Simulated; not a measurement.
# SnSeS (P3m1): notebook

Aim: see how the results for SnSeS move with the level of theory and the settings. Levels: LDA, PBEsol. Tasks: band structure.

Everything below comes from runs of the program. Logs are shortened: lines on timing, memory, paths and dates and some standing lists are left out, and cuts for length are marked.

## (1) Starting point

The structure is trigonal, space group P3m1 (No. 156). The conventional cell has a = 3.760 Å, b = 3.760 Å, c = 6.364 Å, α = 90.00°, β = 90.00°, γ = 120.00°. Sn (site symmetry 3m) is surrounded by 3 S at 2.61 Å and 3 Se at 2.69 Å. Se (site symmetry 3m) has 3 Sn at 2.69 Å as nearest neighbours. S (site symmetry 3m) is surrounded by 3 Sn at 2.61 Å.

The cell comes from a database or a generator and needn't be the stable form of this composition.

## (2) Band structure, LDA

File input.yaml:

```yaml
crystal:
  lattice:
    - [3.76020271, 0.0, 0.0]
    - [-1.880101355, 3.2564310702, 0.0]
    - [0.0, 0.0, 6.36402501]
  atoms:
    - { symbol: Sn, position: [0.3333333333, 0.6666666667, 0.00764606] }
    - { symbol: Se, position: [0.0, 0.0, 0.7577104] }
    - { symbol: S, position: [0.6666666667, 0.3333333333, 0.23464454] }
hamiltonian:
  xc: lda
  pseudopotentials: { kind: paw }
kpoints:
  mp_grid: { grid: [8, 8, 4] }
  band_path:
    path:
      - [[0.0, 0.0, 0.0], [0.5, 0.0, 0.0], [0.3333333333, 0.3333333333, 0.0], [0.0, 0.0, 0.0], [0.0, 0.0, 0.5], [0.5, 0.0, 0.5], [0.3333333333, 0.3333333333, 0.5], [0.0, 0.0, 0.5]]
      - [[0.5, 0.0, 0.5], [0.5, 0.0, 0.0]]
      - [[0.3333333333, 0.3333333333, 0.0], [0.3333333333, 0.3333333333, 0.5]]
    npoints: 14
scf:
  occupations: { method: fermi_dirac, width: 0.05 }
  n_extra_bands: 7
output:
  forces: true
  stress: true
  eigenvalues: true
  fatbands: true
  write_density: true
  write_potential: true
  elf: true
  volumetric_format: npy
```

Potentials or basis: built-in PAW.

Run with:

```sh
dft run input.yaml --threads 2 --pin off --max-ram 5632MiB --backend cpu --events-out ev --progress --plain --runs-dir out
```

The log of the run:

```text
Warning: RAYON_NUM_THREADS=2 ignored (pool sized by the plan → 2); use --threads N
scf.n_extra_bands = 7 over 18 filled bands (N_el = 36.0): the run solves 25 bands
Engine: dft, x86_64-unknown-linux-gnu
Pseudopotentials: kind: paw
Pseudopotential: Sn, paw, valence charge 14, recommended cutoff 420 eV (normal), Sn.paw
Pseudopotential: Se, paw, valence charge 16, recommended cutoff 420 eV (normal), Se.paw
Pseudopotential: S, paw, valence charge 6, recommended cutoff 420 eV (normal), S.paw
Functional definition: SPW92
  exchange = slater_x
  correlation = pw_c
Crystal: 3 atoms, lattice volume = 77.926 Å³
Basis set: ecut = 420 eV, 1533 PW (Γ)
Bands: 25, of which v1, the nominal top of the filled ones, is band 18 counted from 1 (17 counted from 0)
Symmetry: 6 space group operations
Space group: P3m1 (ITA 156), of the structure as read, at distance tolerance 4.3e-5 Å
k-points: 35 of 256 (time reversal used)
Non-local potential: Sn, projectors of the file, l = 0: 2, l = 1: 2, l = 2: 2, l = 3: 2
Non-local potential: Se, projectors of the file, l = 0: 2, l = 1: 2, l = 2: 3, l = 3: 1
Non-local potential: S, projectors of the file, l = 0: 2, l = 1: 2, l = 2: 2
PAW form: soft (Blöchl's): semilocal exchange-correlation on the pseudo side does not see the compensation charge
PAW frozen core: Sn, regenerated for the run's functional, and the local potential with it (the file was generated under x = pbe(κ = 0.804, μ = 0.2195149727645171), c = pbe(β = 0.06672455060314922))
PAW frozen core: Se, regenerated for the run's functional, and the local potential with it (the file was generated under x = pbe(κ = 0.804, μ = 0.2195149727645171), c = pbe(β = 0.06672455060314922))
PAW frozen core: S, regenerated for the run's functional, and the local potential with it (the file was generated under x = pbe(κ = 0.804, μ = 0.2195149727645171), c = pbe(β = 0.06672455060314922))
PAW one-centre angular grid: Sn, 590 points (default); XC on 64 Gauss nodes
PAW one-centre angular grid: Se, 590 points (default); XC on 64 Gauss nodes
PAW one-centre angular grid: S, 110 points (default); XC on 64 Gauss nodes
Initial density: superposition of atomic densities (neutral atoms: chi_scale 0, normalization atom), corrected by the library's trained network
Initial wavefunctions: pseudopotential atomic-orbital guess
Functional: x = slater, c = lda
SCF iter   1: F=—  HF=-12133.330591 eV  |F-HF|=—  |Δ(HF+E_count)|=         —  Δρ=6.51e-3  dr2=3.67e-2  ethr=1.77e-3  ⟨swp⟩=6.2  Hψ=4371  notcnv=0  defer=7
preconditioner: auto → Resta (q_TF=auto, 2.399 Å⁻¹)  ε∞=2.5  [insulator: Δε(μ)=0.872 eV  Ē_g=17.228 eV  σ=0.050 eV  W_gap=1.00  n_scr=22 (ndim 8)  ℏωp=21.4 eV  f_vac=0.101  D(μ)=0.00/eV (n_scr^D=0)  ε∞_Penn≈2.5]
SCF iter   2: F=—  HF=-12133.319512 eV  |F-HF|=—  |Δ(HF+E_count)|=   1.11e-2  Δρ=2.83e-3  dr2=3.62e-3  ethr=1.02e-4  ⟨swp⟩=2.0  Hψ=1321  notcnv=0  defer=70
SCF iter   3: F=—  HF=-12133.318475 eV  |F-HF|=—  |Δ(HF+E_count)|=   1.04e-3  Δρ=1.12e-3  dr2=7.61e-4  ethr=1.01e-5  ⟨swp⟩=2.3  Hψ=1345  notcnv=0  defer=70
SCF iter   4: F=—  HF=-12133.318335 eV  |F-HF|=—  |Δ(HF+E_count)|=   1.40e-4  Δρ=2.79e-4  dr2=5.77e-5  ethr=2.11e-6  ⟨swp⟩=2.4  Hψ=1438  notcnv=0  defer=70
SCF iter   5: F=—  HF=-12133.318334 eV  |F-HF|=—  |Δ(HF+E_count)|=   4.91e-7  Δρ=5.71e-5  dr2=4.66e-6  ethr=1.60e-7  ⟨swp⟩=2.8  Hψ=1492  notcnv=0  defer=70
SCF iter   6: F=—  HF=-12133.318334 eV  |F-HF|=—  |Δ(HF+E_count)|=   3.51e-7  Δρ=2.46e-5  dr2=6.23e-7  ethr=1.29e-8  ⟨swp⟩=2.0  Hψ=1431  notcnv=0  defer=70
SCF iter   7: F=-12133.318334 eV  HF=-12133.318334 eV  |F-HF|=1.39e-8  |Δ(HF+E_count)|=   2.94e-7  Δρ=6.46e-6  dr2=7.33e-8  ethr=2.78e-10  ⟨swp⟩=13.7  Hψ=6422  notcnv=0
SCF 1 converged in 7 iterations: F = -12133.318334 eV  dr2 = 7.33e-8
NSCF: frozen V_eff on 129 k-points
SCF converged after 7 iterations
Free energy (F): -12133.318334 eV
Harris-Foulkes:  -12133.318334 eV  (|F-HF|=1.39e-8)
Internal energy: -12133.318316 eV  (E = F + TS)
E sigma→0 (E₀):  -12133.318325 eV
Entropy (-TS):   -0.000019 eV (-0.006 meV/atom)
Fermi energy:    6.621153 eV
--- Per-component energies (eV) ---
  E_band       = -535.982768
  E_kinetic    = 413.834789
  E_local      = -4420.138215  (includes V_loc(G=0)·N_el)
  E_nonlocal   = -585.992547
  E_hartree    = 2246.979297
  E_xc         = -576.793211
  E_vxc        = -282.632214  (∫ρ·V_xc dr)
  E_paw        = -6395.660372  (= ΣΔE_a)
  E_vpaw       = -155.022477  (= ΣTr[D̂ρ^β])
  E_aug_tail   = -0.000617  (compensation charges beyond the density's cutoff)
  E_ewald      = -2818.342898
  E_core_change = 2.795458  (= ΣΔE_core)
  E_smearing   = -0.000019  (= −TS)
  E_closure    = 0.000000  (closes the sum)
  Σ components = -12133.318334   (vs F -12133.318334, Δ=0.00e0)
--- Forces (eV/Å), atoms counted from 1 ---
  atom   1  Sn     0.00000000    -0.00000000    -0.02967103
  atom   2  Se     0.00000000    -0.00000000     0.08341194
  atom   3  S      0.00000000     0.00000000    -0.05371301
  max |Σ_I F_I| component: 2.79e-5 eV/Å
--- Stress (GPa, compression-positive) ---
       -2.553439       0.000000       0.000000
        0.000000      -2.553439       0.000000
        0.000000       0.000000      -1.811323
  P = ⅓ Tr σ = -2.3061 GPa (-23.061 kbar)
--- Band table (eV; the first three rows and the last of 35) ---
  k-point 0: bands = ["-40.5883", "-40.5883", "-40.5664", "-40.5664", "-40.5574", "-14.8567", "-14.8567", "-14.8166", "-14.7989", "-14.7989", "-7.5449", "-5.8117", "0.3997", "5.2470", "5.2470", "5.8617", "6.1232", "6.1232", "7.3045", "9.3000", "10.9489", "10.9489", "14.0732", "15.2435", "15.2435"]
  k-point 1: bands = ["-40.5883", "-40.5883", "-40.5664", "-40.5664", "-40.5574", "-14.8567", "-14.8567", "-14.8166", "-14.7989", "-14.7989", "-7.4997", "-5.9100", "0.6858", "5.0158", "5.2389", "5.2389", "6.1472", "6.1472", "7.9582", "9.3127", "10.8706", "10.8706", "14.2640", "15.0380", "15.0416"]
  k-point 2: bands = ["-40.5883", "-40.5883", "-40.5664", "-40.5664", "-40.5573", "-14.8567", "-14.8567", "-14.8165", "-14.7989", "-14.7989", "-7.4496", "-6.0110", "1.0285", "4.3519", "5.2312", "5.2312", "6.1712", "6.1712", "8.3778", "9.3182", "10.7951", "10.7951", "14.4111", "14.7684", "14.8777"]
  k-point 34: bands = ["-40.5880", "-40.5878", "-40.5665", "-40.5665", "-40.5569", "-14.8905", "-14.8605", "-14.8077", "-14.7889", "-14.7768", "-5.5326", "-5.2614", "-1.0950", "1.9756", "2.3518", "3.0258", "5.5079", "5.7250", "8.3762", "11.0895", "11.1094", "12.4835", "13.9013", "14.3021", "15.4929"]
```

Run time: 30 s. Hardware: 2 threads of Intel Xeon at 2.50GHz (Skylake/Cascade Lake), shared host; peak memory 0.45 GiB.

Results:

```
Free energy             : -12133.3183 eV
Pressure                : -2.3 GPa
Largest force           : 0.083 eV/Å
Band gap on the k mesh  : 0.85 eV, indirect (least direct gap 1.18 eV)
Band gap along the path : 0.82 eV, indirect (least direct gap 1.18 eV)
```

Forces in eV/Å, atoms in the order of the input:
```
Sn   0.000  0.000 -0.030
Se   0.000  0.000  0.083
S    0.000  0.000 -0.054
```

Levels at the corners of the path, in eV from the valence-band top:
```csv
point,band 15,band 16,band 17,band 18,band 19,band 20,band 21,band 22
Γ,-0.92,-0.31,-0.05,-0.05,1.13,3.13,4.78,4.78
M,-2.64,-2.54,-0.98,-0.31,1.10,3.92,5.64,5.71
K,-3.53,-3.28,-1.34,-1.18,1.63,6.22,6.34,6.76
Γ,-0.92,-0.31,-0.05,-0.05,1.13,3.13,4.78,4.78
A,-0.94,-0.94,0.00,0.00,2.21,3.15,4.62,4.62
L,-2.46,-2.02,-0.74,-0.52,0.85,4.24,5.01,5.91
H,-3.85,-3.51,-0.61,-0.45,2.34,4.86,4.91,6.43
A,-0.94,-0.94,0.00,0.00,2.21,3.15,4.62,4.62
L,-2.46,-2.02,-0.74,-0.52,0.85,4.24,5.01,5.91
M,-2.64,-2.54,-0.98,-0.31,1.10,3.92,5.64,5.71
K,-3.53,-3.28,-1.34,-1.18,1.63,6.22,6.34,6.76
H,-3.85,-3.51,-0.61,-0.45,2.34,4.86,4.91,6.43
```

Caveat: spin-orbit coupling is left out, which moves the levels of the heavy elements; the PAW data sets come from PBE, with cores solved anew for the run's functional, which leaves a small shift of forces and pressure.

## (3) Band structure, PBEsol

input.yaml, as its differences from that of step 2:

```diff
@@ -10,3 +10,3 @@
 hamiltonian:
-  xc: lda
+  xc: pbesol
   pseudopotentials: { kind: paw }
@@ -27,6 +27,2 @@
   eigenvalues: true
-  fatbands: true
-  write_density: true
-  write_potential: true
-  elf: true
-  volumetric_format: npy
+  fatbands: false
```

Potentials or basis: built-in PAW.

Run with:

```sh
dft run input.yaml --threads 2 --pin off --max-ram 5632MiB --backend cpu --events-out ev --progress --plain --runs-dir out
```

Run time: 29 s. Hardware: 2 threads of Intel Xeon at 2.50GHz (Skylake/Cascade Lake), shared host; peak memory 0.43 GiB.

Results (log left out):

```
Free energy             : -12259.9772 eV
Pressure                : -0.7 GPa
Largest force           : 0.051 eV/Å
Band gap on the k mesh  : 0.93 eV, indirect (least direct gap 1.32 eV)
Band gap along the path : 0.91 eV, indirect (least direct gap 1.32 eV)
```

Forces on the atoms (eV/Å):
```
Sn   0.000  0.000 -0.007
Se   0.000  0.000 -0.044
S    0.000  0.000  0.051
```

Stress tensor (GPa, compression positive):
```
-1.01  0.00  0.00
 0.00 -1.01  0.00
 0.00  0.00 -0.14
```

Levels at the corners of the path, in eV from the valence-band top:
| point | band 16 | band 17 | band 18 | band 19 | band 20 | band 21 |
| --- | --- | --- | --- | --- | --- | --- |
| Γ | -0.31 | -0.05 | -0.05 | 1.27 | 3.19 | 4.84 |
| M | -2.54 | -0.96 | -0.32 | 1.16 | 4.00 | 5.66 |
| K | -3.28 | -1.34 | -1.17 | 1.72 | 6.28 | 6.40 |
| Γ | -0.31 | -0.05 | -0.05 | 1.27 | 3.19 | 4.84 |
| A | -0.94 | 0.00 | 0.00 | 2.30 | 3.22 | 4.69 |
| L | -2.03 | -0.74 | -0.52 | 0.93 | 4.31 | 5.10 |
| H | -3.50 | -0.62 | -0.46 | 2.42 | 4.93 | 5.00 |
| A | -0.94 | 0.00 | 0.00 | 2.30 | 3.22 | 4.69 |
| L | -2.03 | -0.74 | -0.52 | 0.93 | 4.31 | 5.10 |
| M | -2.54 | -0.96 | -0.32 | 1.16 | 4.00 | 5.66 |
| K | -3.28 | -1.34 | -1.17 | 1.72 | 6.28 | 6.40 |
| H | -3.50 | -0.62 | -0.46 | 2.42 | 4.93 | 5.00 |

Caveat: spin-orbit coupling is left out, which moves the levels of the heavy elements; this functional lacks dispersion, which binds the layers, so the pressure and a relaxed spacing across them are unreliable; the PAW data sets come from PBE, with cores solved anew for the run's functional, which leaves a small shift of forces and pressure.
